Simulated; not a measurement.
input.yaml

```yaml
crystal:
  lattice:
    - [0.0, 3.22360209, 3.22360209]
    - [3.22360209, 0.0, 3.22360209]
    - [3.22360209, 3.22360209, 0.0]
  atoms:
    - { symbol: Li, position: [0.5, 0.5, 0.5] }
    - { symbol: Li, position: [0.25, 0.25, 0.25] }
    - { symbol: Li, position: [0.75, 0.75, 0.75] }
    - { symbol: Pb, position: [0.0, 0.0, 0.0] }
basis:
  ecutwfc: 420
kpoints:
  mp_grid: { grid: [12, 12, 12] }
hamiltonian:
  xc: pbe
scf:
  occupations: { method: gaussian, width: 0.1 }
output:
  forces: true
  stress: true
  eigenvalues: true
```

Command:
```bash
dft run input.yaml --threads 1 --pin off --max-ram 1331MiB --backend cpu --events-out ev --progress --plain --runs-dir out
```

The calculation used DFT PBE, scalar-relativistic, plane waves, PAW.

From the run's log, abridged:

```
Pseudopotentials: kind: paw
Pseudopotential: Li, paw, valence charge 3, recommended cutoff 420 eV (normal)
Pseudopotential: Pb, paw, valence charge 14, recommended cutoff 420 eV (normal)
Functional definition: PBE
Crystal: 4 atoms, lattice volume = 66.997 Å³
Basis set: ecut = 420 eV, 1363 PW (Γ), exchange–correlation on 64×64×64 points (8 copies of the dense FFT grid, shifted against one another)
Bands: 16, of which v1, the nominal top of the filled ones, is band 12 counted from 1 (11 counted from 0)
Symmetry: 48 space group operations
Space group: Fm-3m (ITA 225), of the structure as read, at distance tolerance 4.1e-5 Å
k-points: 72 of 1728
Initial density: superposition of atomic densities (neutral atoms: chi_scale 0, normalization atom), corrected by the library's trained network
Initial wavefunctions: pseudopotential atomic-orbital guess
Functional: x = pbe(κ = 0.804, μ = 0.21951497), c = pbe(β = 0.06672455)
SCF iter   1: F=—  HF=-12521.703481 eV  |F-HF|=—  |Δ(HF+E_count)|=         —  Δρ=1.07e-3  dr2=9.62e-4  ethr=1.77e-3  ⟨swp⟩=5.8  Hψ=5861  notcnv=0
SCF iter   2: F=—  HF=-12521.702193 eV  |F-HF|=—  |Δ(HF+E_count)|=   1.29e-3  Δρ=6.49e-4  dr2=6.21e-4  ethr=4.18e-6  ⟨swp⟩=2.0  Hψ=2196  notcnv=0
SCF iter   3: F=—  HF=-12521.702119 eV  |F-HF|=—  |Δ(HF+E_count)|=   7.40e-5  Δρ=4.48e-4  dr2=3.27e-4  ethr=2.70e-6  ⟨swp⟩=1.0  Hψ=1127  notcnv=0
SCF iter   4: F=—  HF=-12521.702027 eV  |F-HF|=—  |Δ(HF+E_count)|=   9.25e-5  Δρ=9.19e-5  dr2=1.16e-5  ethr=1.42e-6  ⟨swp⟩=1.9  Hψ=1319  notcnv=0
SCF iter   5: F=—  HF=-12521.702023 eV  |F-HF|=—  |Δ(HF+E_count)|=   4.26e-6  Δρ=3.78e-5  dr2=2.09e-6  ethr=5.04e-8  ⟨swp⟩=2.0  Hψ=1296  notcnv=0
SCF iter   6: F=—  HF=-12521.702022 eV  |F-HF|=—  |Δ(HF+E_count)|=   6.63e-7  Δρ=1.33e-5  dr2=3.03e-7  ethr=9.11e-9  ⟨swp⟩=2.6  Hψ=1750  notcnv=0
SCF iter   7: F=-12521.702022 eV  HF=-12521.702022 eV  |F-HF|=5.55e-9  |Δ(HF+E_count)|=   1.16e-7  Δρ=1.97e-6  dr2=5.98e-9  ethr=4.35e-10  ⟨swp⟩=5.9  Hψ=4084  notcnv=0
SCF 1 converged in 7 iterations: F = -12521.702022 eV  dr2 = 5.98e-9
SCF converged after 7 iterations
Free energy (F): -12521.702022 eV
Harris-Foulkes:  -12521.702022 eV  (|F-HF|=5.55e-9)
Internal energy: -12521.693747 eV  (E = F + TS)
E sigma→0 (E₀):  -12521.697885 eV
Entropy (-TS):   -0.008274 eV (-2.069 meV/atom)
Fermi energy:    6.324495 eV
--- Per-component energies (eV) ---
  E_band       = -318.024913
  E_kinetic    = 360.198444
  E_local      = -1540.991957  (includes V_loc(G=0)·N_el)
  E_nonlocal   = 249.904026
  E_hartree    = 583.761860
  E_xc         = -253.203670
  E_vxc        = -174.761585  (∫ρ·V_xc dr)
  E_paw        = -10472.764404  (= ΣΔE_a)
  E_vpaw       = -379.895492  (= ΣTr[D̂ρ^β])
  E_aug_tail   = 0.000095  (compensation charges beyond the density's cutoff)
  E_ewald      = -1448.598141
  E_smearing   = -0.008274  (= −TS)
--- Forces (eV/Å), atoms counted from 1 ---
  atom   1  Li     0.00000000     0.00000000     0.00000000
  atom   2  Li     0.00000000     0.00000000     0.00000000
  atom   3  Li     0.00000000     0.00000000     0.00000000
  atom   4  Pb     0.00000000     0.00000000     0.00000000
--- Stress (GPa, compression-positive) ---
        3.700614       0.000000       0.000000
        0.000000       3.700614       0.000000
        0.000000       0.000000       3.700614
  P = ⅓ Tr σ = 3.7006 GPa (37.006 kbar)
--- Band table (eV; the first three rows and the last of 72) ---
  k-point 0: bands = ["-39.9755", "-39.5254", "-39.5152", "-9.9853", "-9.9853", "-9.9853", "-9.9342", "-9.9342", "-2.8066", "7.7690", "7.7690", "7.7690", "9.4586", "9.9996", "9.9996", "9.9996"]
  k-point 1: bands = ["-39.9754", "-39.5253", "-39.5154", "-9.9842", "-9.9840", "-9.9840", "-9.9343", "-9.9343", "-2.7642", "6.9562", "7.6518", "7.6518", "9.6149", "10.2067", "10.2067", "10.7531"]
  k-point 2: bands = ["-39.9752", "-39.5248", "-39.5160", "-9.9812", "-9.9808", "-9.9808", "-9.9343", "-9.9343", "-2.6419", "5.7361", "7.4075", "7.4075", "9.5824", "10.3966", "10.3966", "11.1963"]
  k-point 71: bands = ["-39.9741", "-39.5208", "-39.5208", "-9.9666", "-9.9666", "-9.9483", "-9.9434", "-9.9284", "-1.6531", "4.0679", "4.0679", "4.4349", "9.6812", "11.0810", "12.1396", "12.1396"]
```

The calculation finished and met its thresholds.

Spin–orbit coupling is left out, which can shift energies with elements as heavy as these.

The PBE single point behind this (4 atoms in its input) took 5.2 s of wall time on one thread (processor not recorded). The program was a development build.
